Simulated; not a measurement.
Density of states of a AlCu$_{3}$ cell (a crystal with Al and Cu atoms exchanged, relaxed), per eV and atom, broadened by Gaussian smearing of width 0.1 eV and averaged over bins of 0.3 eV, from 8 eV under the Fermi level at most up to where the solved bands end.

These are results of an electronic-structure code, DFT PBE, scalar-relativistic, plane waves, PAW, not measurements.

Plane waves to 420 eV, a k mesh through Γ of 6×6×7 on the computed 16-atom cell and Gaussian smearing (0.10 eV); no spin polarisation.

```
CELL_PARAMETERS angstrom
4.22070 0.06347 4.52247
4.31155 -0.07145 -4.60730
-4.27102 5.19924 0.11971
ATOMIC_POSITIONS crystal
Cu 0.83339 0.16824 0.00361
Cu 0.33249 0.66299 0.99996
Cu 0.66713 0.33160 0.50027
Al 0.15408 0.82711 0.47757
Al 0.06888 0.41110 0.50115
Cu 0.57987 0.92093 0.49960
Cu 0.92277 0.58108 0.99339
Al 0.41837 0.07725 0.01254
Cu 0.20576 0.04739 0.25508
Cu 0.70403 0.54438 0.25696
Al 0.48497 0.31259 0.76729
Cu 0.95518 0.79581 0.74957
Cu 0.78440 0.94620 0.23712
Cu 0.28821 0.45644 0.25138
Cu 0.04923 0.20056 0.74820
Cu 0.53452 0.70875 0.74059
```

| E − E_F (eV) | total | Cu 3d | Al 3p | Cu 4s | Al 3s |
| --- | --- | --- | --- | --- | --- |
| -7.90 | 0.140 | 0.008 | 0.041 | 0.055 | 0.034 |
| -7.60 | 0.161 | 0.012 | 0.047 | 0.061 | 0.038 |
| -7.30 | 0.158 | 0.015 | 0.047 | 0.059 | 0.036 |
| -7.00 | 0.221 | 0.026 | 0.064 | 0.076 | 0.051 |
| -6.70 | 0.179 | 0.027 | 0.051 | 0.061 | 0.038 |
| -6.40 | 0.241 | 0.048 | 0.069 | 0.073 | 0.047 |
| -6.10 | 0.259 | 0.061 | 0.078 | 0.081 | 0.035 |
| -5.80 | 0.295 | 0.093 | 0.080 | 0.083 | 0.035 |
| -5.50 | 0.394 | 0.161 | 0.094 | 0.096 | 0.038 |
| -5.20 | 0.515 | 0.270 | 0.094 | 0.110 | 0.035 |
| -4.90 | 0.756 | 0.506 | 0.095 | 0.122 | 0.027 |
| -4.60 | 1.111 | 0.876 | 0.093 | 0.117 | 0.017 |
| -4.30 | 1.758 | 1.569 | 0.087 | 0.076 | 0.012 |
| -4.00 | 2.357 | 2.174 | 0.099 | 0.051 | 0.011 |
| -3.70 | 2.550 | 2.382 | 0.091 | 0.039 | 0.011 |
| -3.40 | 2.742 | 2.602 | 0.075 | 0.032 | 0.010 |
| -3.10 | 3.325 | 3.176 | 0.079 | 0.035 | 0.012 |
| -2.80 | 3.213 | 3.078 | 0.063 | 0.037 | 0.012 |
| -2.50 | 2.900 | 2.780 | 0.051 | 0.036 | 0.012 |
| -2.20 | 2.652 | 2.553 | 0.041 | 0.033 | 0.013 |
| -1.90 | 1.014 | 0.874 | 0.060 | 0.048 | 0.021 |
| -1.60 | 0.567 | 0.375 | 0.092 | 0.057 | 0.024 |
| -1.30 | 0.460 | 0.242 | 0.105 | 0.062 | 0.026 |
| -1.00 | 0.390 | 0.173 | 0.098 | 0.062 | 0.028 |
| -0.70 | 0.337 | 0.122 | 0.097 | 0.059 | 0.026 |
| -0.40 | 0.311 | 0.095 | 0.100 | 0.056 | 0.024 |
| -0.10 | 0.358 | 0.093 | 0.118 | 0.069 | 0.028 |
| 0.20 | 0.284 | 0.066 | 0.095 | 0.057 | 0.023 |
| 0.50 | 0.268 | 0.053 | 0.091 | 0.055 | 0.022 |
| 0.80 | 0.272 | 0.046 | 0.092 | 0.055 | 0.022 |
| 1.10 | 0.203 | 0.031 | 0.068 | 0.041 | 0.016 |
| 1.40 | 0.221 | 0.029 | 0.069 | 0.048 | 0.020 |
| 1.70 | 0.217 | 0.026 | 0.063 | 0.050 | 0.023 |

The columns after the total are the largest Löwdin projections on the valence shells of the potentials, so they needn't add up, and the weight of a shell that a potential lacks goes to other orbitals. The cell has no gap on the mesh.

Cost: 2 runs of about 15 core-minutes in all (earlier runs that led there not counted), on Intel Xeon Platinum 8259CL (Skylake/Cascade Lake) (shared hosts).